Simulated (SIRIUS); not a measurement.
# TiRh (Pm-3m) in SIRIUS: equation of state, part 2 of 4

SIRIUS 7.12.0. The steps go on from the part before.

## 3. Equation of state, PBEsol, 14.51 Å³/atom (volume scaled by 0.96)

File sirius.json:

```json
{
  "control": {
    "processing_unit": "cpu",
    "std_evp_solver_name": "lapack",
    "gen_evp_solver_name": "lapack",
    "verbosity": 2,
    "print_forces": false,
    "ortho_rf": true,
    "use_second_variation": true,
    "rmt_max": 3.0,
    "num_bands_to_print": 24,
    "save_wf": true
  },
  "parameters": {
    "electronic_structure_method": "full_potential_lapwlo",
    "xc_functionals": ["XC_GGA_X_PBE_SOL", "XC_GGA_C_PBE_SOL"],
    "core_relativity": "dirac",
    "valence_relativity": "iora",
    "num_fv_states": 26,
    "smearing": "fermi_dirac",
    "smearing_width": 0.0018374661,
    "pw_cutoff": 20,
    "gk_cutoff": 3.7,
    "lmax_apw": 11,
    "lmax_rho": 8,
    "lmax_pot": 8,
    "num_mag_dims": 0,
    "auto_rmt": 0,
    "ngridk": [9, 9, 9],
    "shiftk": [0, 0, 0],
    "num_dft_iter": 80,
    "energy_tol": 1e-07,
    "density_tol": 1e-05,
    "use_symmetry": true
  },
  "settings": {"tol_ne": 1e-10},
  "iterative_solver": {"type": "exact"},
  "mixer": {"type": "anderson", "beta": 0.5, "max_history": 8},
  "unit_cell": {
    "lattice_vectors": [[5.8073164363, 0.0, 0.0], [0.0, 5.8073164363, 0.0], [0.0, 0.0, 5.8073164363]],
    "atom_types": ["Rh", "Ti"],
    "atom_files": {"Rh": "Rh.json", "Ti": "Ti.json"},
    "atoms": {"Rh": [[0.0, 0.0, 0.0]], "Ti": [[0.5, 0.5, 0.5]]}
  }
}
```

File Rh.json:

```json
{
  "name": "rhodium",
  "symbol": "Rh",
  "number": 45,
  "mass": 102.9055,
  "rmin": 1e-06,
  "rmt": 2.53,
  "nrmt": 800,
  "rinf": 15.89,
  "core": "1s2s2p3s3p3d",
  "valence": [
    {"basis": [{"enu": 0.17, "dme": 0, "n": 0, "auto": 0}, {"enu": 0.17, "dme": 1, "n": 0, "auto": 0}]},
    {"l": 0, "n": 1, "basis": [{"enu": 0.27, "dme": 0, "n": 0, "auto": 0}]},
    {"l": 1, "n": 2, "basis": [{"enu": 0.27, "dme": 0, "n": 0, "auto": 0}]},
    {"l": 2, "n": 3, "basis": [{"enu": 0.27, "dme": 0, "n": 0, "auto": 0}]},
    {"l": 3, "n": 4, "basis": [{"enu": 0.27, "dme": 0, "n": 0, "auto": 0}]}
  ],
  "lo": [
    {"l": 0, "basis": [{"enu": 0.27, "dme": 0, "n": 0, "auto": 0}, {"enu": 0.27, "dme": 1, "n": 0, "auto": 0}]},
    {
      "l": 0,
      "basis": [{"enu": -2.5864, "dme": 0, "n": 4, "auto": 1}, {"enu": -2.5864, "dme": 1, "n": 4, "auto": 1}]
    },
    {
      "l": 0,
      "basis": [{"enu": -2.5864, "dme": 1, "n": 4, "auto": 1}, {"enu": 0.27, "dme": 0, "n": 0, "auto": 0}]
    },
    {"l": 0, "basis": [{"enu": 0.27, "dme": 0, "n": 0, "auto": 0}, {"enu": 2.7696, "dme": 0, "n": 0, "auto": 0}]},
    {"l": 1, "basis": [{"enu": 0.27, "dme": 0, "n": 0, "auto": 0}, {"enu": 0.27, "dme": 1, "n": 0, "auto": 0}]},
    {
      "l": 1,
      "basis": [{"enu": -1.4162, "dme": 0, "n": 4, "auto": 1}, {"enu": -1.4162, "dme": 1, "n": 4, "auto": 1}]
    },
    {
      "l": 1,
      "basis": [{"enu": -1.4162, "dme": 1, "n": 4, "auto": 1}, {"enu": 0.27, "dme": 0, "n": 0, "auto": 0}]
    },
    {"l": 1, "basis": [{"enu": 0.27, "dme": 0, "n": 0, "auto": 0}, {"enu": 3.1446, "dme": 0, "n": 0, "auto": 0}]},
    {"l": 2, "basis": [{"enu": 0.27, "dme": 0, "n": 0, "auto": 0}, {"enu": 0.27, "dme": 1, "n": 0, "auto": 0}]},
    {"l": 2, "basis": [{"enu": 0.27, "dme": 1, "n": 0, "auto": 0}, {"enu": 0.27, "dme": 2, "n": 0, "auto": 0}]},
    {"l": 2, "basis": [{"enu": 0.27, "dme": 0, "n": 0, "auto": 0}, {"enu": 2.7072, "dme": 0, "n": 0, "auto": 0}]},
    {"l": 3, "basis": [{"enu": 0.27, "dme": 0, "n": 0, "auto": 0}, {"enu": 0.27, "dme": 1, "n": 0, "auto": 0}]},
    {"l": 3, "basis": [{"enu": 0.27, "dme": 0, "n": 0, "auto": 0}, {"enu": 2.9884, "dme": 0, "n": 0, "auto": 0}]}
  ],
  "free_atom": [... radial grid and density of the free atom, the start of the SCF ...]
}
```

File Ti.json:

```json
{
  "name": "titanium",
  "symbol": "Ti",
  "number": 22,
  "mass": 47.867,
  "rmin": 1e-06,
  "rmt": 2.38,
  "nrmt": 800,
  "rinf": 17.51,
  "core": "1s2s2p",
  "valence": [
    {"basis": [{"enu": 0.17, "dme": 0, "n": 0, "auto": 0}, {"enu": 0.17, "dme": 1, "n": 0, "auto": 0}]},
    {"l": 0, "n": 1, "basis": [{"enu": 0.27, "dme": 0, "n": 0, "auto": 0}]},
    {"l": 1, "n": 2, "basis": [{"enu": 0.27, "dme": 0, "n": 0, "auto": 0}]},
    {"l": 2, "n": 3, "basis": [{"enu": 0.27, "dme": 0, "n": 0, "auto": 0}]},
    {"l": 3, "n": 4, "basis": [{"enu": 0.27, "dme": 0, "n": 0, "auto": 0}]}
  ],
  "lo": [
    {"l": 0, "basis": [{"enu": 0.27, "dme": 0, "n": 0, "auto": 0}, {"enu": 0.27, "dme": 1, "n": 0, "auto": 0}]},
    {
      "l": 0,
      "basis": [{"enu": -1.8503, "dme": 0, "n": 3, "auto": 1}, {"enu": -1.8503, "dme": 1, "n": 3, "auto": 1}]
    },
    {
      "l": 0,
      "basis": [{"enu": -1.8503, "dme": 1, "n": 3, "auto": 1}, {"enu": 0.27, "dme": 0, "n": 0, "auto": 0}]
    },
    {"l": 0, "basis": [{"enu": 0.27, "dme": 0, "n": 0, "auto": 0}, {"enu": 3.0947, "dme": 0, "n": 0, "auto": 0}]},
    {"l": 1, "basis": [{"enu": 0.27, "dme": 0, "n": 0, "auto": 0}, {"enu": 0.27, "dme": 1, "n": 0, "auto": 0}]},
    {
      "l": 1,
      "basis": [{"enu": -0.9903, "dme": 0, "n": 3, "auto": 1}, {"enu": -0.9903, "dme": 1, "n": 3, "auto": 1}]
    },
    {
      "l": 1,
      "basis": [{"enu": -0.9903, "dme": 1, "n": 3, "auto": 1}, {"enu": 0.27, "dme": 0, "n": 0, "auto": 0}]
    },
    {"l": 1, "basis": [{"enu": 0.27, "dme": 0, "n": 0, "auto": 0}, {"enu": 3.5184, "dme": 0, "n": 0, "auto": 0}]},
    {"l": 2, "basis": [{"enu": 0.27, "dme": 0, "n": 0, "auto": 0}, {"enu": 0.27, "dme": 1, "n": 0, "auto": 0}]},
    {"l": 2, "basis": [{"enu": 0.27, "dme": 1, "n": 0, "auto": 0}, {"enu": 0.27, "dme": 2, "n": 0, "auto": 0}]},
    {"l": 2, "basis": [{"enu": 0.27, "dme": 0, "n": 0, "auto": 0}, {"enu": 3.024, "dme": 0, "n": 0, "auto": 0}]},
    {"l": 3, "basis": [{"enu": 0.27, "dme": 0, "n": 0, "auto": 0}, {"enu": 0.27, "dme": 1, "n": 0, "auto": 0}]},
    {"l": 3, "basis": [{"enu": 0.27, "dme": 0, "n": 0, "auto": 0}, {"enu": 3.3418, "dme": 0, "n": 0, "auto": 0}]}
  ],
  "free_atom": [... radial grid and density of the free atom, the start of the SCF ...]
}
```

File sirius_start.json:

```json
{
  "control": {
    "processing_unit": "cpu",
    "std_evp_solver_name": "lapack",
    "gen_evp_solver_name": "lapack",
    "verbosity": 1,
    "print_forces": false,
    "ortho_rf": true,
    "use_second_variation": true,
    "rmt_max": 3.0,
    "num_bands_to_print": 24,
    "save_wf": false
  },
  "parameters": {
    "electronic_structure_method": "full_potential_lapwlo",
    "xc_functionals": ["XC_LDA_X", "XC_LDA_C_PW"],
    "core_relativity": "dirac",
    "valence_relativity": "iora",
    "num_fv_states": 26,
    "smearing": "fermi_dirac",
    "smearing_width": 0.0055123983,
    "pw_cutoff": 20,
    "gk_cutoff": 2.96,
    "lmax_apw": 11,
    "lmax_rho": 8,
    "lmax_pot": 8,
    "num_mag_dims": 0,
    "auto_rmt": 0,
    "ngridk": [4, 4, 4],
    "shiftk": [0, 0, 0],
    "num_dft_iter": 30,
    "energy_tol": 0.01,
    "density_tol": 0.05,
    "use_symmetry": true
  },
  "settings": {"tol_ne": 1e-10},
  "iterative_solver": {"type": "exact"},
  "mixer": {"type": "anderson", "beta": 0.5, "max_history": 8},
  "unit_cell": {
    "lattice_vectors": [[5.8073164363, 0.0, 0.0], [0.0, 5.8073164363, 0.0], [0.0, 0.0, 5.8073164363]],
    "atom_types": ["Rh", "Ti"],
    "atom_files": {"Rh": "Rh.json", "Ti": "Ti.json"},
    "atoms": {"Rh": [[0.0, 0.0, 0.0]], "Ti": [[0.5, 0.5, 0.5]]}
  }
}
```

Potentials or basis: all-electron FP-LAPW, apw+lo standard.

Launch:

```sh
> OMP_NUM_THREADS=1 sirius.scf --input=sirius_start.json --output=start.json
> OMP_NUM_THREADS=1 sirius.scf --input=sirius.json --output=output.json --task=1
```

It took 68 s on 1 thread of Arm Neoverse V1, shared host; peak memory 0.42 GiB.

Results (log left out):

```yaml
Free_energy: -153358.9665 eV
Band_gap_on_the_k_mesh: none (metal or under the smearing width)
All_electrons_inside_the_program's_atomic_spheres: Rh 44.08; Ti 20.39 (radii Rh 2.53, Ti 2.38 bohr)
```

## 4. Equation of state, PBEsol, 14.81 Å³/atom (volume scaled by 0.98)

Changes to sirius.json since step 3:

```diff
@@ -39,3 +39,3 @@
   "unit_cell": {
-    "lattice_vectors": [[5.8073164363, 0.0, 0.0], [0.0, 5.8073164363, 0.0], [0.0, 0.0, 5.8073164363]],
+    "lattice_vectors": [[5.8473681601, 0.0, 0.0], [0.0, 5.8473681601, 0.0], [0.0, 0.0, 5.8473681601]],
     "atom_types": ["Rh", "Ti"],
```

File Rh.json:

```json
{
  "name": "rhodium",
  "symbol": "Rh",
  "number": 45,
  "mass": 102.9055,
  "rmin": 1e-06,
  "rmt": 2.53,
  "nrmt": 800,
  "rinf": 15.89,
  "core": "1s2s2p3s3p3d",
  "valence": [
    {"basis": [{"enu": 0.16, "dme": 0, "n": 0, "auto": 0}, {"enu": 0.16, "dme": 1, "n": 0, "auto": 0}]},
    {"l": 0, "n": 1, "basis": [{"enu": 0.26, "dme": 0, "n": 0, "auto": 0}]},
    {"l": 1, "n": 2, "basis": [{"enu": 0.26, "dme": 0, "n": 0, "auto": 0}]},
    {"l": 2, "n": 3, "basis": [{"enu": 0.26, "dme": 0, "n": 0, "auto": 0}]},
    {"l": 3, "n": 4, "basis": [{"enu": 0.26, "dme": 0, "n": 0, "auto": 0}]}
  ],
  "lo": [
    {"l": 0, "basis": [{"enu": 0.26, "dme": 0, "n": 0, "auto": 0}, {"enu": 0.26, "dme": 1, "n": 0, "auto": 0}]},
    {
      "l": 0,
      "basis": [{"enu": -2.5964, "dme": 0, "n": 4, "auto": 1}, {"enu": -2.5964, "dme": 1, "n": 4, "auto": 1}]
    },
    {
      "l": 0,
      "basis": [{"enu": -2.5964, "dme": 1, "n": 4, "auto": 1}, {"enu": 0.26, "dme": 0, "n": 0, "auto": 0}]
    },
    {"l": 0, "basis": [{"enu": 0.26, "dme": 0, "n": 0, "auto": 0}, {"enu": 2.7596, "dme": 0, "n": 0, "auto": 0}]},
    {"l": 1, "basis": [{"enu": 0.26, "dme": 0, "n": 0, "auto": 0}, {"enu": 0.26, "dme": 1, "n": 0, "auto": 0}]},
    {
      "l": 1,
      "basis": [{"enu": -1.4262, "dme": 0, "n": 4, "auto": 1}, {"enu": -1.4262, "dme": 1, "n": 4, "auto": 1}]
    },
    {
      "l": 1,
      "basis": [{"enu": -1.4262, "dme": 1, "n": 4, "auto": 1}, {"enu": 0.26, "dme": 0, "n": 0, "auto": 0}]
    },
    {"l": 1, "basis": [{"enu": 0.26, "dme": 0, "n": 0, "auto": 0}, {"enu": 3.1346, "dme": 0, "n": 0, "auto": 0}]},
    {"l": 2, "basis": [{"enu": 0.26, "dme": 0, "n": 0, "auto": 0}, {"enu": 0.26, "dme": 1, "n": 0, "auto": 0}]},
    {"l": 2, "basis": [{"enu": 0.26, "dme": 1, "n": 0, "auto": 0}, {"enu": 0.26, "dme": 2, "n": 0, "auto": 0}]},
    {"l": 2, "basis": [{"enu": 0.26, "dme": 0, "n": 0, "auto": 0}, {"enu": 2.6972, "dme": 0, "n": 0, "auto": 0}]},
    {"l": 3, "basis": [{"enu": 0.26, "dme": 0, "n": 0, "auto": 0}, {"enu": 0.26, "dme": 1, "n": 0, "auto": 0}]},
    {"l": 3, "basis": [{"enu": 0.26, "dme": 0, "n": 0, "auto": 0}, {"enu": 2.9784, "dme": 0, "n": 0, "auto": 0}]}
  ],
  "free_atom": [... radial grid and density of the free atom, the start of the SCF ...]
}
```

File Ti.json:

```json
{
  "name": "titanium",
  "symbol": "Ti",
  "number": 22,
  "mass": 47.867,
  "rmin": 1e-06,
  "rmt": 2.38,
  "nrmt": 800,
  "rinf": 17.51,
  "core": "1s2s2p",
  "valence": [
    {"basis": [{"enu": 0.16, "dme": 0, "n": 0, "auto": 0}, {"enu": 0.16, "dme": 1, "n": 0, "auto": 0}]},
    {"l": 0, "n": 1, "basis": [{"enu": 0.26, "dme": 0, "n": 0, "auto": 0}]},
    {"l": 1, "n": 2, "basis": [{"enu": 0.26, "dme": 0, "n": 0, "auto": 0}]},
    {"l": 2, "n": 3, "basis": [{"enu": 0.26, "dme": 0, "n": 0, "auto": 0}]},
    {"l": 3, "n": 4, "basis": [{"enu": 0.26, "dme": 0, "n": 0, "auto": 0}]}
  ],
  "lo": [
    {"l": 0, "basis": [{"enu": 0.26, "dme": 0, "n": 0, "auto": 0}, {"enu": 0.26, "dme": 1, "n": 0, "auto": 0}]},
    {
      "l": 0,
      "basis": [{"enu": -1.8603, "dme": 0, "n": 3, "auto": 1}, {"enu": -1.8603, "dme": 1, "n": 3, "auto": 1}]
    },
    {
      "l": 0,
      "basis": [{"enu": -1.8603, "dme": 1, "n": 3, "auto": 1}, {"enu": 0.26, "dme": 0, "n": 0, "auto": 0}]
    },
    {"l": 0, "basis": [{"enu": 0.26, "dme": 0, "n": 0, "auto": 0}, {"enu": 3.0847, "dme": 0, "n": 0, "auto": 0}]},
    {"l": 1, "basis": [{"enu": 0.26, "dme": 0, "n": 0, "auto": 0}, {"enu": 0.26, "dme": 1, "n": 0, "auto": 0}]},
    {
      "l": 1,
      "basis": [{"enu": -1.0003, "dme": 0, "n": 3, "auto": 1}, {"enu": -1.0003, "dme": 1, "n": 3, "auto": 1}]
    },
    {
      "l": 1,
      "basis": [{"enu": -1.0003, "dme": 1, "n": 3, "auto": 1}, {"enu": 0.26, "dme": 0, "n": 0, "auto": 0}]
    },
    {"l": 1, "basis": [{"enu": 0.26, "dme": 0, "n": 0, "auto": 0}, {"enu": 3.5084, "dme": 0, "n": 0, "auto": 0}]},
    {"l": 2, "basis": [{"enu": 0.26, "dme": 0, "n": 0, "auto": 0}, {"enu": 0.26, "dme": 1, "n": 0, "auto": 0}]},
    {"l": 2, "basis": [{"enu": 0.26, "dme": 1, "n": 0, "auto": 0}, {"enu": 0.26, "dme": 2, "n": 0, "auto": 0}]},
    {"l": 2, "basis": [{"enu": 0.26, "dme": 0, "n": 0, "auto": 0}, {"enu": 3.014, "dme": 0, "n": 0, "auto": 0}]},
    {"l": 3, "basis": [{"enu": 0.26, "dme": 0, "n": 0, "auto": 0}, {"enu": 0.26, "dme": 1, "n": 0, "auto": 0}]},
    {"l": 3, "basis": [{"enu": 0.26, "dme": 0, "n": 0, "auto": 0}, {"enu": 3.3318, "dme": 0, "n": 0, "auto": 0}]}
  ],
  "free_atom": [... radial grid and density of the free atom, the start of the SCF ...]
}
```

Changes to sirius_start.json since step 3:

```diff
@@ -39,3 +39,3 @@
   "unit_cell": {
-    "lattice_vectors": [[5.8073164363, 0.0, 0.0], [0.0, 5.8073164363, 0.0], [0.0, 0.0, 5.8073164363]],
+    "lattice_vectors": [[5.8473681601, 0.0, 0.0], [0.0, 5.8473681601, 0.0], [0.0, 0.0, 5.8473681601]],
     "atom_types": ["Rh", "Ti"],
```

Launch:

```sh
> OMP_NUM_THREADS=1 sirius.scf --input=sirius_start.json --output=start.json
> OMP_NUM_THREADS=1 sirius.scf --input=sirius.json --output=output.json --task=1
```

It took 73 s on 1 thread of Arm Neoverse V1, shared host; peak memory 0.42 GiB.

It converged, with:

* Free energy: -153358.9569 eV
* Band gap on the k mesh: none (metal or under the smearing width)
* All electrons inside the program's atomic spheres: Rh 44.04; Ti 20.35 (radii Rh 2.53, Ti 2.38 bohr)

(Continued in part 3 of 4.)
